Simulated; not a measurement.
FeCl2: checking an input

FeCl2 is taken as a measured crystal structure (space group R-3m), 3 atoms in the cell. Source: COD entry 9015244; the sample's temperature and pressure aren't taken into account, and it need not be the stable phase.

Computed with a development build ahead of 0.2.0, DFT, PBE+U, PAW, plane waves, scalar-relativistic.

```yaml
crystal:
  lattice:
    - [1.8015001, 1.04009657, 5.84533]
    - [-1.8015001, 1.04009657, 5.84533]
    - [0.0, -2.08019314, 5.84533]
  atoms:
    - { symbol: Fe, position: [0.0, 0.0, 0.0], spin: 4.0 }
    - { symbol: Cl, position: [0.58763333, 0.58763333, 0.58763333] }
    - { symbol: Cl, position: [0.41236667, 0.41236667, 0.41236667] }
magnetization:
  spin_polarized: true
hamiltonian:
  xc: pbe
  pseudopotentials: { kind: paw }
  hubbard: { sites: [{ species: Fe, l: d, u_eff: 5.3 }] }
basis:
  ecutwfc: "420 ev/atom"
kpoints:
  mp_grid: { grid: [7, 7, 7] }
scf:
  occupations: { method: gaussian, width: 0.05 }
  lower_state_search: "off"
output:
  forces: true
  stress: true
```

A semilocal functional without U tends to delocalise d and f electrons, and can give a metal where the real compound is an insulator. With one magnetic atom in the cell its copies can only be parallel; orders in a larger cell may lie lower. Only one magnetic start was run, with no search, so the state need not be the lowest.

Launched as:
```sh
dft run input.yaml --threads 2 --pin off --max-ram 5120MiB --backend cpu --events-out ev --progress --plain --runs-dir out
```

Machine: 2 threads of Arm Neoverse V1 (shared host).

Problem. Does the program run this input?

Solution. No, it refuses it: YAML parse error: error: line 17 column 12: unknown unit factor `ev/atom` [...]

Problem. What has to change?

Solution. The fault: cutoff in an unknown unit. The cutoff is an energy, such as 420 eV. Without it the same cell converges in 13 iterations, spin-polarised, site moments Fe1 3.60 μB, total 4.00 μB per cell, no gap on the k-mesh.
